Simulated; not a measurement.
## VN: energy along a strain

VN, Fm-3m, a = 4.117 Å. The program: PBE, PAW, 420 eV, Γ-centred 26×26×26 mesh on 2 atoms, Gaussian smearing 0.15 eV; no spin polarisation. Cell vectors (Å): 0.000 2.058 2.058; 2.058 0.000 2.058; 2.058 2.058 0.000. The cell is strained by x per cent times the pattern (0 1 0 0 0 0) in the order xx yy zz yz xz xy (engineering shears), with fractional coordinates held. y is the free energy over the start, V0 = 8.720 Å³/atom.

```
x (%) y (meV/atom)
-2.00             ?
-1.00          1.78
 0.00          0.00
 0.50          0.39
 1.50          3.47
 2.00          6.06
```

Task: Fit y = c1 x + c2 x² + c3 x³ to the other rows, get the stiffness along the pattern, and predict the missing energy.

Result: Least squares on the rows shown. y = −0.04010 x + 1.672 x² − 0.06827 x³. The clamped-ion stiffness p·C·p = 2 × 16.72 eV × 160.2 / 8.720 Å³ = 614 GPa, which is C22 in these axes (C11 of the cubic crystal); c1 is there for the stress left in the start, which by itself gives a slope of -0.04 meV/atom per %. At x = -2.00 the fit asked for gives 7.31 meV/atom. The run gave 7.36 meV/atom, so the fit is 0.05 meV/atom too low, a small miss on the scale of the series. The form still works here, 33 % of the fitted range beyond its end.

Cost: 6 runs of about 2.2 core-minutes in all, on Intel Xeon Platinum 8488C (Sapphire Rapids) (shared hosts).